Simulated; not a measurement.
CaO2H2 (started from an entry of an open crystallographic database) with hydrogen sites as listed, relaxed with r2SCAN+rVV10. Space group P-3m1 (No. 164), trigonal; a = 3.568 Å, c = 4.763 Å in the conventional setting, 10.50 Å³ an atom. Ca has 6 O at 2.36 Å; H has 1 O at 0.96 Å; O has 1 H at 0.96 Å and 3 Ca at 2.36 Å.

3 runs of a PAW code on this cell differ in the functional (and in the settings that go with it). Levels are in eV from each run's valence top; v1 is the last filled band, c1 the first empty one.

Run A, mean stress +1.0 GPa (compression positive):
```tsv
point	v5	v3	v1	c1	c2	c3
Γ	-3.51	-1.26	0.00	6.87	10.55	10.88
M	-4.49	-0.91	-0.65	8.68	10.21	10.59
K	-4.56	-1.31	-0.19	9.66	9.97	9.97
```

Run B, mean stress +0.2 GPa (compression positive):
```tsv
point	v5	v3	v1	c1	c2	c3
Γ	-3.51	-1.21	0.00	5.89	9.35	9.86
M	-4.46	-0.87	-0.62	7.57	9.07	9.60
K	-4.53	-1.27	-0.18	8.50	8.88	8.88
```

Run C, mean stress +1.1 GPa (compression positive):
```tsv
point	v5	v3	v1	c1	c2	c3
Γ	-3.51	-1.24	0.00	6.13	9.76	10.13
M	-4.48	-0.89	-0.63	7.91	9.44	9.83
K	-4.55	-1.29	-0.19	8.89	9.21	9.21
```

Problem. Match the runs to r2SCANh, HSE06, PBE0.

Solution. A is PBE0, B is r2SCANh, C is HSE06. In order of the gap: r2SCANh 5.89, HSE06 6.13, PBE0 6.87 eV.

(Simulation; spin polarisation is off.)

The program warns that its thresholds are loose for a hybrid's stress.

The meshes of the hybrids are coarse, so their gaps aren't converged to the digits shown.

Run times: 6 timed runs behind this (inputs of 5 atoms) needed 4.8 to 77 s of wall time each (median 58 s), on 4 threads of Intel Xeon at 2.5 GHz (Skylake/Cascade Lake). Of these: PBE band structure, 4.8 s; r2SCAN+rVV10 relaxation, 51 s; PBE0 single point, 64 s; HSE06 single point, 69 s; r2SCANh single point, 77 s. This isn't a like-for-like benchmark. The hosts were shared with other jobs. The program was a development build.
